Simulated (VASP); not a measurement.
# NiH2O2 (P-3m1) in VASP: reference runs, part 2 of 2

VASP 6.6.1. Earlier steps stand in the parts before.

**3. Single point, PBE, collinear spin, ferromagnetic start (atoms moved at random, drawn with an rms of 0.05 Å)**

Input file INCAR:

```
SYSTEM = NiH2O2
ALGO     = Normal         ! electronic algorithm
EDIFF    = 1E-7           ! SCF threshold, eV
ENCUT    = 520            ! plane-wave cutoff, eV
GGA      = PE             ! functional
ISIF     = 2              ! what is computed and relaxed
ISMEAR   = -1             ! smearing method
ISPIN    = 2              ! spin polarisation
LASPH    = .True.         ! aspherical terms in the spheres
LCHARG   = .False.        ! write CHGCAR
LMAXMIX  = 4              ! l up to which the mixer works
LORBIT   = 11             ! projections on sites
LREAL    = .False.        ! projectors in reciprocal space
LWAVE    = .False.        ! write WAVECAR
MAGMOM   = 1 0 0 0 0      ! initial moments
NBANDS   = 24             ! bands
NELM     = 100            ! most SCF steps
PREC     = Accurate       ! precision mode
SIGMA    = 0.05           ! smearing width, eV
```

Input file KPOINTS:

```
k-points
0
Gamma
  10 10 6
  0 0 0
```

Input file POSCAR:

```
NiH2O2
1.0
    3.1268000000      0.0000000000      0.0000000000
   -1.5634000000      2.7078882326      0.0000000000
    0.0000000000      0.0000000000      4.6060000000
Ni O H
1 2 2
Direct
    0.0135970000      0.0174820000      0.0061990000
    0.6694330000      0.3330540000      0.7764960000
    0.3438250000      0.6767160000      0.2083430000
    0.6533480000      0.3299280000      0.5567480000
    0.3411770000      0.6638150000      0.4452100000
```

Potentials or basis: VASP PAW PBE potentials, release 64 (Ni, O, H).

Launch:

```sh
> cat potpaw_PBE.64/Ni/POTCAR potpaw_PBE.64/O/POTCAR potpaw_PBE.64/H/POTCAR > POTCAR
> mpirun -np 1 vasp_std > vasp.out
```

OUTCAR:

```text
SYSTEM = NiH2O2
   EDIFF = 1E-7
   ENCUT = 520
   GGA = PE
   ISIF = 2
   ISMEAR = -1
   ISPIN = 2
   LASPH = .True.
   LORBIT = 11
   LREAL = .False.
   NELM = 100
   PREC = Accurate

 ion  position               nearest neighbor table
   1  0.014  0.017  0.006-   3 2.01   3 2.04   3 2.04   2 2.07   2 2.08   2 2.13
   2  0.669  0.333  0.776-   4 1.01   1 2.07   1 2.08   1 2.13
   3  0.344  0.677  0.208-   5 1.09   1 2.01   1 2.04   1 2.04
   4  0.653  0.330  0.557-   2 1.01
   5  0.341  0.664  0.445-   3 1.09

  LATTYP: Found a hexagonal cell.
 ALAT       =     3.1268000000
 C/A-ratio  =     1.4730715108
[... 2419 lines left out ...]
     0.000000000  0.000000000  4.606000000     0.000000000  0.000000000  0.217108120

 POSITION                                       TOTAL-FORCE (eV/Angst)
 -----------------------------------------------------------------------------------
      0.01518      0.04734      0.02855        -0.010717     -0.331988     -0.672583
      1.57249      0.90187      3.57654        -0.088458      0.193418     -1.455374
      0.01709      1.83247      0.95963         0.047025     -0.008176      3.963199
      1.52708      0.89341      2.56438         0.155115      0.000595      1.532069
      0.02898      1.79754      2.05064        -0.102965      0.146151     -3.367312
 -----------------------------------------------------------------------------------
    total drift:                                0.000708      0.000236     -0.000101

  FREE ENERGIE OF THE ION-ELECTRON SYSTEM (eV)
  ---------------------------------------------------
  free  energy   TOTEN  =       -26.0404289109 eV

  energy  without entropy=      -26.0404275748  energy(sigma->0) =      -26.04042824

 total charge

# of ion       s       p       d       tot
------------------------------------------
    1        0.336   0.422   8.194   8.952
    2        1.555   3.512   0.000   5.067
    3        1.554   3.477   0.000   5.031
    4        0.581   0.101   0.000   0.681
    5        0.510   0.067   0.000   0.576
--------------------------------------------------
tot          4.535   7.577   8.194  20.307

 magnetization (x)

# of ion       s       p       d       tot
------------------------------------------
    1       -0.001   0.003   1.592   1.594
    2        0.019   0.137   0.000   0.156
    3        0.019   0.152   0.000   0.171
    4        0.002   0.003   0.000   0.005
    5        0.000   0.002   0.000   0.002
--------------------------------------------------
tot          0.039   0.297   1.592   1.928
```

Wall time 5 min (1 thread of Intel Xeon Platinum 8559C (Emerald Rapids), shared host); peak memory 0.49 GiB.

What came out:

| Quantity | Value |
| --- | --- |
| Free energy | -26.0404 eV |
| Pressure | -3.5 GPa |
| Largest force | 3.963 eV/Å |
| Band gap on the k mesh | 0.96 eV, indirect (least direct gap 1.34 eV) |
| Net moment | 2.00 μB per cell |
| Site moments | Ni +1.59; O +0.16, +0.17; H +0.01, +0.00 μB |
| Valence electrons inside the program's atomic spheres | Ni 8.95; O 5.07, 5.03; H 0.68, 0.58 |

Forces on the atoms (eV/Å):
```
Ni  -0.011 -0.332 -0.673
O   -0.088  0.193 -1.455
O    0.047 -0.008  3.963
H    0.155  0.001  1.532
H   -0.103  0.146 -3.367
```

Levels at points of the mesh, in eV from the valence-band top:
Spin up:
| k point | band 9 | band 10 | band 11 | band 12 | band 13 | band 14 | band 15 | band 16 | band 17 | band 18 |
| --- | --- | --- | --- | --- | --- | --- | --- | --- | --- | --- |
| (0.00, 0.00, 0.00) | -2.05 | -2.00 | -1.68 | -0.17 | -0.11 | 1.50 | 5.75 | 9.44 | 14.24 | 14.62 |
| (0.50, 0.00, 0.00) | -2.10 | -1.69 | -1.57 | -1.33 | -0.17 | 5.17 | 7.03 | 8.25 | 10.81 | 11.68 |
| (0.00, 0.50, 0.00) | -2.11 | -1.69 | -1.57 | -1.36 | -0.12 | 5.26 | 6.97 | 8.22 | 11.01 | 11.62 |
| (0.50, 0.50, 0.00) | -2.09 | -1.69 | -1.56 | -1.38 | -0.15 | 5.34 | 6.71 | 8.27 | 11.04 | 11.75 |
| (0.00, 0.00, 0.50) | -2.05 | -2.01 | -1.71 | -0.04 | 0.00 | 3.71 | 5.85 | 8.80 | 10.27 | 14.39 |
| (0.50, 0.00, 0.50) | -2.01 | -1.70 | -1.60 | -1.27 | -0.38 | 5.30 | 6.27 | 8.92 | 9.68 | 11.47 |
| (0.00, 0.50, 0.50) | -2.02 | -1.70 | -1.60 | -1.27 | -0.33 | 5.28 | 6.11 | 8.98 | 9.67 | 11.40 |
| (0.50, 0.50, 0.50) | -1.99 | -1.70 | -1.59 | -1.29 | -0.35 | 5.37 | 6.02 | 9.00 | 9.66 | 11.44 |
Spin down:
```csv
k point,band 7,band 8,band 9,band 10,band 11,band 12,band 13,band 14,band 15,band 16
"(0.00, 0.00, 0.00)",-2.28,-2.19,-0.87,-0.86,-0.77,1.69,1.89,1.96,5.84,9.73
"(0.50, 0.00, 0.00)",-3.87,-3.40,-1.12,-0.63,-0.60,1.31,1.96,5.34,7.23,8.56
"(0.00, 0.50, 0.00)",-3.81,-3.52,-1.12,-0.64,-0.59,1.26,2.01,5.44,7.17,8.54
"(0.50, 0.50, 0.00)",-3.87,-3.42,-1.10,-0.64,-0.59,1.27,1.98,5.52,6.91,8.59
"(0.00, 0.00, 0.50)",-2.42,-2.35,-0.89,-0.87,-0.82,2.01,2.06,3.87,6.13,8.90
"(0.50, 0.00, 0.50)",-3.94,-3.27,-1.08,-0.63,-0.60,1.30,1.81,5.52,6.43,9.05
"(0.00, 0.50, 0.50)",-3.91,-3.33,-1.09,-0.64,-0.59,1.28,1.86,5.50,6.26,9.11
"(0.50, 0.50, 0.50)",-3.86,-3.28,-1.06,-0.64,-0.60,1.29,1.83,5.56,6.21,9.12
```

Caveat: a cell with one magnetic atom can't hold antiferromagnetic order, which such compounds often take. A k mesh can miss the band edges.
